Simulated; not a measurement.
Compressing ZrRu

Computed with an electronic-structure code, DFT PBE, scalar-relativistic, plane waves, PAW. Settings: 420 eV cutoff, 14×14×14 k-mesh, Gaussian smearing of 0.10 eV, no spin polarisation.

Starting point, cell and atoms relaxed:

```
Zr Ru
1.0
     3.27014    0.00000    0.00000
     0.00000    3.27014    0.00000
     0.00000    0.00000    3.27014
Zr Ru
1 1
Direct
  0.50000 0.50000 0.50000
  0.00000 0.00000 0.00000
```

Cell and atoms are relaxed at each pressure within the symmetry of the start, at zero temperature, so transitions that lower the symmetry aren't seen. The k-mesh given is that at zero pressure and may differ at others. a, b and c are the lengths of the cell vectors above.

```
P (GPa) V (Å³/atom) V/V0  a (Å) b (Å) c (Å)
     -1        17.58  1.006  3.276  3.276  3.276
      0        17.49  1.000  3.270  3.270  3.270
      1        17.39  0.995  3.264  3.264  3.264
      4        17.12  0.979  3.247  3.247  3.247
     12        16.49  0.943  3.207  3.207  3.207
     25        15.67  0.896  3.153  3.153  3.153
     50        14.51  0.830  3.073  3.073  3.073
     90        13.23  0.756  2.980  2.980  2.980
```

**Question.** What bulk modulus and pressure derivative fit these points?

**Answer.** A third-order Birch–Murnaghan fit gives B0 = 183 GPa and B0' = 4.0.

Cost: 8 of the runs behind this (inputs of 2 atoms) took 10 to 20 s of wall time each (median 19 s), on one thread of Intel Xeon 6975P-C (Granite Rapids), where recorded. Among them: PBE cell relaxation, 13 s. Some hosts were shared, and the program was a development build.
